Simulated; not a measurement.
KScO₂ (R-3m) from a database structure, relaxed with r2SCAN in a plane-wave code: space group R-3m (No. 166), trigonal; a = 3.213 Å, c = 18.315 Å in the conventional setting, 13.65 Å³ an atom. K is surrounded by 6 O at 2.70 Å; Sc is surrounded by 6 O at 2.15 Å; O is surrounded by 3 Sc at 2.15 Å and 3 K at 2.70 Å. The primitive cell holds 4 atoms in 54.59 Å³. The values are computed, spin-unpolarised, and not measurements.

Computed values: HSE06 (6×6×6) gives a least gap of 5.36 eV and a least direct gap of 5.89 eV. PBEsol's static dielectric constant, on its own cell and averaged over directions, is 17.0.

Question: What is the density?

Answer: The cell holds 1 K, 1 Sc, 2 O: M = 1×39.098 + 1×44.956 + 2×15.999 = 116.05 u in V = 54.59 Å³. ρ = 1.66054 × M/V = 1.66054 × 116.05/54.59 = 3.530 g/cm³, for the static r2SCAN lattice.

Question: At what wavelength does absorption set in by HSE06, excitons left aside?

Answer: λ = 1239.84 eV nm/E: 231 nm for the least gap, where it needs phonons and is weak, and 210 nm for direct transitions. That lies in the ultraviolet, so by this gap the crystal is transparent to visible light.

Question: As a gate dielectric 2 nm thick, what equivalent oxide thickness and capacitance would it have, with 3.9 for amorphous SiO₂?

Answer: EOT = t × 3.9/κ = 2 × 3.9/17.0 = 0.46 nm; C/A = ε₀κ/t = 8.854 × 17.0/2 = 75.3 fF/µm². This takes the ideal crystal's mean κ, without interface layers; the tensor is anisotropic (9.2, 20.9, 20.9), so an oriented film differs.

Time and hardware: 7 timed runs behind this took 4.6 s to 3.3 min of wall time each (median 15 s), on 2 threads of Arm Neoverse V1. Of these: PBE band structure (4 atoms), 5.9 s; PBE relaxation (4 atoms), 14 s; PBEsol relaxation (4 atoms), 15 s; r2SCAN relaxation (4 atoms), 23 s; HSE06 single point (4 atoms), 2.7 min; PBEsol phonon run, 3.3 min. The times give a sense of scale, and aren't a controlled comparison. The hosts were shared, so the times are rough. The program was a development build.
